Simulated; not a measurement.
## KCoF3 under changes of volume

One of the cells (13.494 Å³/atom); the others are scaled copies at fixed shape and fractional positions:

```xyz
5
Lattice="4.0710 0.0000 0.0000 0.0000 4.0710 0.0000 0.0000 0.0000 4.0710" Properties=species:S:1:pos:R:3 pbc="T T T"
Co    2.0355    2.0355    2.0355
K     0.0000    0.0000    0.0000
F     2.0355    2.0355    0.0000
F     2.0355    0.0000    2.0355
F     0.0000    2.0355    2.0355
```

```yaml
Program: an electronic-structure code
Functional: PBE
Potentials_or_basis: built-in PAW
Cutoff: "420 eV (not typed: the program's choice for these potentials)"
k_mesh: 7 × 7 × 7
Occupations: fermi-dirac, width 0.05 eV
Spin: collinear spin, ferromagnetic start
Starting_moments: "[2.0, 0.0, 0.0, 0.0, 0.0] μB"
```

| volume (Å³/atom) | energy over the lowest point (meV/atom) | pressure (GPa) |
| --- | --- | --- |
| 12.684 | 36.15 | 8.9 |
| 12.954 | ? | ? |
| 13.224 | 12.68 | 4.9 |
| 13.494 | 5.68 | 3.2 |
| 13.764 | 1.58 | 1.6 |
| 14.034 | 0.00 | 0.2 |
| 14.303 | 0.61 | -1.1 |

Task: What does the run at 12.954 Å³/atom give?

Result: Energy over the lowest point 22.71 meV/atom; pressure 6.8 GPa.

Worked out: A Birch-Murnaghan fit of order 3 (a polynomial in V^(-2/3)) to the other rows has its minimum at 14.09 Å³/atom with B0 = V·E''(V) = 69 GPa and B' = 4.3. It gives 22.68 meV/atom at 12.954 Å³/atom, against the run's 22.71, and -dE/dV = 6.9 GPa, against 6.8.

Energies are extrapolated to zero smearing.

Caveats: a cell with one magnetic atom can't hold antiferromagnetic order, which such compounds often take.

Time and hardware: 7 timed runs behind this (PBE single point; inputs of 5 atoms) needed 22 to 32 s of wall time each (median 25 s), on 2 threads of Intel Xeon at 2.7 GHz. Launch command: `dft run input.yaml --threads 2 --pin off --max-ram 5120MiB --backend cpu --events-out ev --progress --plain --runs-dir out`. The hosts were shared, so the times are rough. The program was a development build.
